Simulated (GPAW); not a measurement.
# CeO2 (Fm-3m) in GPAW: notebook, part 2 of 3

GPAW 26.7.0. The steps go on from the part before.

## 3. Band structure, PBE, collinear spin, ferromagnetic start, spin-orbit coupling

run.py

```python
import numpy as np
from ase.dft.bandgap import bandgap
from ase.io import read, write
from ase.units import GPa
from gpaw import GPAW, PW
from gpaw.spinorbit import soc_eigenstates

atoms = read('CeO2.cif')
atoms.set_initial_magnetic_moments([1.0, 0.0, 0.0])

calc = GPAW(mode=PW(800),
            xc='PBE',
            kpts={'size': (6, 6, 6), 'gamma': True},
            occupations={'name': 'fermi-dirac', 'width': 0.05},
            nbands=26,
            convergence={'density': 1e-05, 'energy': 1e-05},
            maxiter=150,
            txt='gpaw.txt')
atoms.calc = calc
energy = atoms.get_potential_energy()
forces = atoms.get_forces()
stress = atoms.get_stress()
calc.write('gs.gpw')
write('result.traj', atoms)
print(f'Energy: {energy:.6f} eV')
print('Forces (eV/A):')
print(forces.round(4))
print('Stress (GPa):', (stress / GPa).round(3))
print('Moments:', calc.get_magnetic_moments().round(3))
print('Fermi level:', round(calc.get_fermi_level(), 4), 'eV')
print(f'Gap: {bandgap(calc)[0]:.4f} eV, direct: {bandgap(calc, direct=True)[0]:.4f} eV')

path = atoms.cell.bandpath('GXWKGLUWLK,UX', npoints=100, eps=1e-4)
bs_calc = calc.fixed_density(kpts=path, symmetry='off', nbands=38,
                             convergence={'bands': 'CBM+6.0', 'eigenstates': 1e-6}, txt='bands.txt')
bs = bs_calc.band_structure()
bs.write('bs.json')
print(f'Gap on the path: {bandgap(bs_calc)[0]:.4f} eV')

soc = soc_eigenstates(bs_calc, theta=90, phi=0)
np.savetxt('soc_bands.dat', soc.eigenvalues(), fmt='%.4f')
mesh = soc_eigenstates('gs.gpw', theta=90, phi=0)
np.savetxt('soc_mesh.dat', mesh.eigenvalues(), fmt='%.4f')
print('Fermi level with spin-orbit coupling:', round(mesh.fermi_level, 4), 'eV')
```

CeO2.cif

```cif
data_CeO2
_cell_length_a 3.82353850
_cell_length_b 3.82353850
_cell_length_c 3.82353850
_cell_angle_alpha 60.00000000
_cell_angle_beta 60.00000000
_cell_angle_gamma 60.00000000
_space_group_name_H-M_alt 'P1'
_space_group_name_Hall 'P 1'
_space_group_IT_number 1
loop_
_space_group_symop_operation_xyz
'x,y,z'
loop_
_atom_site_label
_atom_site_type_symbol
_atom_site_symmetry_multiplicity
_atom_site_Wyckoff_symbol
_atom_site_fract_x
_atom_site_fract_y
_atom_site_fract_z
_atom_site_occupancy
Ce1 Ce 1 a 0.0000000000 0.0000000000 0.0000000000 1
O1 O 1 a 0.7500000000 0.7500000000 0.7500000000 1
O2 O 1 a 0.2500000000 0.2500000000 0.2500000000 1
```

Potentials or basis: GPAW PAW data sets (gpaw-data 1.2.1), pw.

Command:

```bash
> OMP_NUM_THREADS=1 python run.py
```

gpaw.txt:

```text
__  _  _
 | _ |_)|_||  |
 |__||  | ||/\| - 26.7.0

Input parameters:
  mode=PW(ecut=800.0),
  convergence={'density': 1e-05, 'energy': 1e-05},
  kpts=MonkhorstPack(size=(6, 6, 6), gamma=True),
  maxiter=150,
  nbands=26,
  occupations=Occupations(name='fermi-dirac', width=0.05),
  xc=XC(name='PBE')

Diagonalizing LCAO Hamiltonian
Converting LCAO to pw mode

                       O

            O
       Ce

Atoms  # Å, Bohr magnetons
|   | symbol |        x |        y |        z |    initial magnetic moments |
|---|--------|----------|----------|----------|-----------------------------|
| 0 |     Ce | 0.000000 | 0.000000 | 0.000000 | ( 0.0000,  0.0000,  1.0000) |
| 1 |      O | 5.735308 | 3.311281 | 2.341430 | ( 0.0000,  0.0000,  0.0000) |
| 2 |      O | 1.911769 | 1.103760 | 0.780477 | ( 0.0000,  0.0000,  0.0000) |

Unit cell  # Å
| periodic |        x |        y |        z |  lengths |    angles |
|----------|----------|----------|----------|----------|-----------|
|      yes | 3.823539 | 0.000000 | 0.000000 | 3.823539 | 60.000000 |
|      yes | 1.911769 | 3.311281 | 0.000000 | 3.823539 | 60.000000 |
|      yes | 1.911769 | 1.103760 | 3.121906 | 3.823539 | 60.000000 |

Number of symmetries: 48
Symmetry operations  # r_c * U_cc + t_c -> r_c
|    | kind |            matrix            |
|----|------|------------------------------|
|  0 |  σ   |  1, 0, 0,  1, 0,-1,  1,-1, 0 |
|  1 |  C2  |  1, 0, 0,  1,-1, 0,  1, 0,-1 |
|  2 |  E   |  1, 0, 0,  0, 1, 0,  0, 0, 1 |
|  3 |  σ   |  1, 0, 0,  0, 0, 1,  0, 1, 0 |
|  4 |  C4  |  1, 0,-1,  1, 0, 0,  1,-1, 0 |
|  5 |  S6  |  1, 0,-1,  1,-1, 0,  1, 0, 0 |
|  6 |  σ   |  1, 0,-1,  0, 1,-1,  0, 0,-1 |
|  7 |  C3  |  1, 0,-1,  0, 0,-1,  0, 1,-1 |
|  8 |  S6  |  1,-1, 0,  1, 0, 0,  1, 0,-1 |
|  9 |  C4  |  1,-1, 0,  1, 0,-1,  1, 0, 0 |
| 10 |  C3  |  1,-1, 0,  0,-1, 1,  0,-1, 0 |
| 11 |  σ   |  1,-1, 0,  0,-1, 0,  0,-1, 1 |
| 12 |  σ   |  0, 1, 0,  1, 0, 0,  0, 0, 1 |
| 13 |  C4  |  0, 1, 0,  0, 1,-1, -1, 1, 0 |
| 14 |  C3  |  0, 1, 0,  0, 0, 1,  1, 0, 0 |
| 15 |  S6  |  0, 1, 0, -1, 1, 0,  0, 1,-1 |
| 16 |  C2  |  0, 1,-1,  1, 0,-1,  0, 0,-1 |
| 17 |  σ   |  0, 1,-1,  0, 1, 0, -1, 1, 0 |
| 18 |  S4  |  0, 1,-1,  0, 0,-1,  1, 0,-1 |
| 19 |  C4  |  0, 1,-1, -1, 1, 0,  0, 1, 0 |
| 20 |  C3  |  0, 0, 1,  1, 0, 0,  0, 1, 0 |
| 21 |  σ   |  0, 0, 1,  0, 1, 0,  1, 0, 0 |
| 22 |  S6  |  0, 0, 1,  0,-1, 1, -1, 0, 1 |
| 23 |  C4  |  0, 0, 1, -1, 0, 1,  0,-1, 1 |
| 24 |  S4  |  0, 0,-1,  1, 0,-1,  0, 1,-1 |
| 25 |  C3  |  0, 0,-1,  0, 1,-1,  1, 0,-1 |
| 26 |  C2  |  0, 0,-1,  0,-1, 0, -1, 0, 0 |
| 27 |  S6  |  0, 0,-1, -1, 0, 0,  0,-1, 0 |
| 28 |  S4  |  0,-1, 1,  1,-1, 0,  0,-1, 0 |
| 29 |  C4  |  0,-1, 1,  0, 0, 1, -1, 0, 1 |
| 30 |  C2  |  0,-1, 1,  0,-1, 0,  1,-1, 0 |
| 31 |  σ   |  0,-1, 1, -1, 0, 1,  0, 0, 1 |
| 32 |  C3  |  0,-1, 0,  1,-1, 0,  0,-1, 1 |
| 33 |  S6  |  0,-1, 0,  0, 0,-1, -1, 0, 0 |
| 34 |  S4  |  0,-1, 0,  0,-1, 1,  1,-1, 0 |
| 35 |  C2  |  0,-1, 0, -1, 0, 0,  0, 0,-1 |
| 36 |  C2  | -1, 1, 0,  0, 1, 0,  0, 1,-1 |
| 37 |  S6  | -1, 1, 0,  0, 1,-1,  0, 1, 0 |
| 38 |  S4  | -1, 1, 0, -1, 0, 1, -1, 0, 0 |
| 39 |  C3  | -1, 1, 0, -1, 0, 0, -1, 0, 1 |
| 40 |  S6  | -1, 0, 1,  0, 0, 1,  0,-1, 1 |
| 41 |  C2  | -1, 0, 1,  0,-1, 1,  0, 0, 1 |
| 42 |  C3  | -1, 0, 1, -1, 1, 0, -1, 0, 0 |
| 43 |  S4  | -1, 0, 1, -1, 0, 0, -1, 1, 0 |
| 44 |  C2  | -1, 0, 0,  0, 0,-1,  0,-1, 0 |
| 45 |  i   | -1, 0, 0,  0,-1, 0,  0, 0,-1 |
| 46 |  σ   | -1, 0, 0, -1, 1, 0, -1, 0, 1 |
| 47 |  C2  | -1, 0, 0, -1, 0, 1, -1, 1, 0 |

BZ-sampling:
  Number of BZ points: 216
  Number of IBZ points: 16

  Monkhorst-Pack size: [6, 6, 6]
  Monkhorst-Pack shift: [0.08333333333333333, 0.08333333333333333, 0.08333333333333333]

K-points  # in reciprocal-cell coordinates
|     |                                coordinates |     weight |
|-----|--------------------------------------------|------------|
|   0 | (  0.00000000,   0.00000000,   0.00000000) | 0.00462963 |
|   1 | (  0.16666667,   0.16666667,   0.00000000) | 0.02777778 |
|   2 | (  0.16666667,   0.16666667,   0.16666667) | 0.03703704 |
|   3 | (  0.33333333,   0.16666667,   0.16666667) | 0.05555556 |
|   4 | (  0.33333333,   0.33333333,  -0.33333333) | 0.05555556 |
|   5 | (  0.33333333,   0.33333333,   0.00000000) | 0.02777778 |
|   6 | (  0.33333333,   0.33333333,   0.16666667) | 0.11111111 |
|   7 | (  0.33333333,   0.33333333,   0.33333333) | 0.03703704 |
|   8 | (  0.50000000,   0.33333333,  -0.33333333) | 0.11111111 |
|   9 | (  0.50000000,   0.33333333,  -0.16666667) | 0.05555556 |
| ... |                                            |            |
|  15 | (  0.50000000,   0.50000000,   0.50000000) | 0.01851852 |

Plane wave coefficients: 2085
Cutoff: 800.0 eV

Spin-components: 2 (collinear spins)
Bands:           26
Projectors:      18
Spin-degeneracy: 1
Datatype:        complex128

Parallelization:
  kpt:    1
  domain: 1
  band:   1

Density:
  Valence electrons: 24.0
  Components: 2
  Grid points: [25 25 25]
  Charge: 0.0  # |e|

Potential:
  Grid points: [25 25 25]

species:
  Ce:
    name:    Cerium
    Z:       58.0
    valence: 12
    core:    46
    charge:  0.0  # [|e|]
    compensation charges:
      type: gauss
      rc: 0.35  # [Å]
      lmax: 2
    cutoffs:
      filter: 1.17  # [Å]
      core: 2.14  # [Å]
    projectors
    | kind |    occ | energy [eV] | rcut [Å] |
    |------|--------|-------------|----------|
    |   5s |  2.000 |     -40.589 |    1.164 |
    |   6s |  2.000 |      -3.745 |    1.164 |
    |   5p |  6.000 |     -23.225 |    1.164 |
    |   6p |  0.000 |      -1.348 |    1.164 |
    |   5d |  1.000 |      -3.058 |    1.164 |
    |   4f |  1.000 |      -5.376 |    1.164 |
    |    d |        |      24.153 |    1.164 |
    |    f |        |      21.835 |    1.164 |

    Using partial waves for Ce as LCAO basis

  O:
    name:    Oxygen
    Z:       8.0
    valence: 6
    core:    2
    charge:  0.0  # [|e|]
    compensation charges:
      type: gauss
      rc: 0.21  # [Å]
      lmax: 2
    cutoffs:
      filter: 1.17  # [Å]
      core: 0.83  # [Å]
    projectors
    | kind |    occ | energy [eV] | rcut [Å] |
    |------|--------|-------------|----------|
    |   2s |  2.000 |     -23.961 |    0.688 |
    |   2p |  4.000 |      -9.029 |    0.598 |
    |    s |        |       3.251 |    0.688 |
    |    p |        |      18.182 |    0.598 |
    |    d |        |       0.000 |    0.619 |

    Using partial waves for O as LCAO basis

Reference energy: -245186.027267  # eV

eigensolver:
  PPCG
  Converge bands: occupied
  niter=2

density mixing:
  MSR1-Mixer
  Pratt-step length: 0.05
  Maximum mixing coefficient: 0.75
  Old densities: 10
  SVD Regularization: 0.005
  Good broyden scale: 1.0
  Trust region scale: 1.0
  Backstep threshold: 4.0
  History deletion threshold: 6.0
  Fourier metric: weight=20.0, sigma=0.015

occupation numbers:
  Fermi-Dirac:
    width: 0.0500  # eV

poisson solver:
  ecut: 6400.0  # eV

xc functional:
  name: PBE with 2 nearest neighbor stencil

convergence criteria:
- Maximum integral of absolute [dens]ity change: 1e-05 electrons / valence electron
- Maximum [total energy] change in last 3 cyles: 1e-05 eV / valence electron
- Maximum integral of absolute [eigenst]ate change: 4e-08 eV^2 / valence electron
maximum number of iterations: 150

SCF iterations
|iter     | |      energy | eigst |  dens |  magmom |
|---------|-|-------------|-------|-------|---------|
|iter:   1| |  -27.898839 | -0.50 |       |  +0.9943|
|iter:   2| |  -27.480695 | -1.64 | -0.79 |  +0.9446|
|iter:   3| |  -26.578608 | -1.16 | -0.84 |  +0.5584|
|iter:   4| |  -26.366307 | -1.63 | -1.08 |  +0.3081|
|iter:   5| |  -26.378325 | -3.27 | -1.48 |  +0.1604|
|iter:   6| |  -26.387136 | -3.24 | -1.75 |  -0.0009|
|iter:   7| |  -26.387386 | -5.10 | -2.58 |  -0.0027|
|iter:   8| |  -26.387515 | -5.49 | -2.83 |  -0.0010|
|iter:   9| |  -26.387520c| -6.80 | -3.53 |  -0.0002|
|iter:  10| |  -26.387520c| -7.43c| -3.95 |  +0.0001|
|iter:  11| |  -26.387520c| -7.87c| -4.64 |  +0.0001|
|iter:  12| |  -26.387520c| -8.60c| -5.19c|  +0.0000|

Converged in 12 steps
Energy contributions relative to reference atoms: (reference = -245186.027267)

Energy contributions:
  Kinetic:         -10.060512
  Coulomb:           2.280076
  Zero:              1.823873
  External:          0.000000
  Xc:              -20.430957
  Entropy:          -0.000000
  Spinorbit:         0.000000
  ----------------------------
  Free energy:     -26.387520
  Extrapolated:    -26.387520

dipole moment: (-49.954263, -28.841107, -20.393743)  # |e|*Ang

Total magnetic moment: (0.000000, 0.000000, 0.000007)

Local magnetic moments
|        x |        y |         z |
|----------|----------|-----------|
| 0.000000 | 0.000000 |  0.000001 |  # Ce   0
| 0.000000 | 0.000000 | -0.000004 |  # O    1
| 0.000000 | 0.000000 | -0.000004 |  # O    2

Fermi level: 9.712
Eigenvalues  # (at kpt = [0.000, 0.000, 0.000])
| band index |      eig [eV] | occ [0-1] |      eig [eV] | occ [0-1] |
|------------|---------------|-----------|---------------|-----------|
|          0 |       -23.730 |     1.000 |       -23.730 |     1.000 |
|        ... |               |           |               |           |
|          4 |        -5.827 |     1.000 |        -5.827 |     1.000 |
|          5 |        -5.827 |     1.000 |        -5.827 |     1.000 |
|          6 |         4.878 |     1.000 |         4.878 |     1.000 |
|          7 |         4.878 |     1.000 |         4.878 |     1.000 |
|          8 |         4.878 |     1.000 |         4.878 |     1.000 |
|          9 |         8.170 |     1.000 |         8.170 |     1.000 |
[... 8 lines left out ...]
|         18 |        11.742 |     0.000 |        11.742 |     0.000 |
|         19 |        14.864 |     0.000 |        14.864 |     0.000 |
|        ... |               |           |               |           |
|         25 |        24.847 |     0.000 |        24.847 |     0.000 |

Gap: 2.069 eV
Transition (v -> c):
  (s=0, k=10, n=11, [0.50, 0.33, 0.17]) -> (s=0, k=12, n=12, [0.50, 0.50, 0.00])
Direct/indirect transitions are different
Direct gap: 2.171 eV
Transition at: (s=0, k=10, n=11, [0.50, 0.33, 0.17])

Forces  # eV/Ang
|        x |        y |        z |
|----------|----------|----------|
| -0.00000 |  0.00000 | -0.00000 |  # Ce   0
| -0.00000 | -0.00000 |  0.00000 |  # O    1
|  0.00000 |  0.00000 | -0.00000 |  # O    2

Stress tensor  # eV/Ang^3
|         x |         y |         z |
|-----------|-----------|-----------|
| -0.040754 |  0.000000 |  0.000000 |
|  0.000000 | -0.040754 |  0.000000 |
|  0.000000 |  0.000000 | -0.040754 |

# Writing to gs.gpw (mode='')
```

It took 2.7 min on 1 thread of Arm Neoverse V1, shared host; peak memory 0.64 GiB.

What came out:

```
Free energy             : -26.3875 eV
Pressure                : 6.5 GPa
Band gap on the k mesh  : 1.95 eV, indirect (least direct gap 2.03 eV)
Band gap along the path : 1.83 eV, indirect (least direct gap 1.93 eV)
Net moment              : 0.00 μB per cell
```

Levels at the corners of the path, in eV from the valence-band top:
```
point  band 22  band 23  band 24  band 25  band 26  band 27
    Γ    -0.61    -0.61    -0.61     2.10     2.10     2.21
    X    -0.82    -0.64    -0.64     1.83     1.83     2.02
    W    -0.75    -0.71    -0.71     1.88     1.88     2.08
    K    -0.77    -0.33    -0.33     1.89     1.89     2.11
    Γ    -0.61    -0.61    -0.61     2.10     2.10     2.21
    L    -0.85    -0.72    -0.72     1.84     1.84     2.11
    U    -0.77    -0.33    -0.33     1.89     1.89     2.11
    W    -0.75    -0.71    -0.71     1.88     1.88     2.08
    L    -0.85    -0.72    -0.72     1.84     1.84     2.11
    K    -0.77    -0.33    -0.33     1.89     1.89     2.11
    U    -0.77    -0.33    -0.33     1.89     1.89     2.11
    X    -0.82    -0.64    -0.64     1.83     1.83     2.02
```

Caveat: one-centre terms of the f shell are cut off; the magnetic or orbital state may not be the lowest; spin-orbit coupling was added after a scalar SCF, so levels and gaps hold it while energy, forces, pressure and moments don't; this program's spin-orbit splittings come out too wide for heavy elements; the mesh misses the band edges, which the band path finds closer together; without U or exact exchange the f levels are misplaced, which can shift volumes. The state reached can hang on the start; a lower one may exist.

(Continued in part 3 of 3.)
